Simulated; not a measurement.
## Stress against strain in AgCl

```xyz
2
Lattice="0.0000 2.7731 2.7731 2.7731 0.0000 2.7731 2.7731 2.7731 0.0000" Properties=species:S:1:pos:R:3 pbc="T T T"
Ag    2.7731    2.7731    2.7731
Cl    0.0000    0.0000    0.0000
```

Atoms are numbered in the order listed.

The conventional cell has a = 5.546 Å, b = 5.546 Å, c = 5.546 Å, α = 90.00°, β = 90.00°, γ = 90.00°. Around Ag (atom 1) lie 6 Cl at 2.77 Å. Cl (atom 2) is surrounded by 6 Ag at 2.77 Å.

The geometry is COD entry 9011666, unchecked; take it as a test cell.

Method: DFT, PBEsol, all-electron LAPW, scalar-relativistic.

Settings: a Γ-centred 9×9×9 k mesh, Fermi–Dirac smearing of 0.01 eV, basis error target 0.5 meV/atom, no spin polarisation.

The strain is applied along the Cartesian axes of the cell as listed (the other components stay zero). Fractional coordinates are held (clamped ions).

σ is the change of stress from the unstrained cell, whose pressure is -2.64 GPa (positive in compression); in σ tension is positive, so slopes are stress–strain coefficients at that pressure.

Only quantities that a quadratic follows smoothly over the whole series are listed; rougher ones are left out.

```csv
εxx = εyy,σzz (GPa),σxx (GPa)
-0.0200,-1.59,-2.13
-0.0100,-0.77,-0.97
0.0000,0.00,0.00
0.0200,1.41,1.48
```

Q: Fit the series and read off the stiffness at zero strain.

A: Least-squares fits y = p0 + p1 x + p2 x² to the rows give σzz (GPa): p1 = 75, p2 = -230; σxx (GPa): p1 = 90.2, p2 = -820. So 2 C12 = 75 GPa and C11 + C12 = 90 GPa.

Q: One run, at εxx = εyy = 0.0100, is withheld. Predict its row.

A: The fits give 0.73, 0.83; the run gave 0.73, 0.81.

Run times: 5 timed runs behind this (inputs of 2 atoms) took 8.3 to 17 s of wall time each (median 8.6 s), on one thread of Arm Neoverse V1 or Intel Xeon 6975P-C (Granite Rapids). Launch command: `dft run input.yaml --threads 1 --pin off --max-ram 3072MiB --backend cpu --events-out ev --progress --plain --runs-dir out`. The hosts were shared, so the times are rough. The program was a development build.
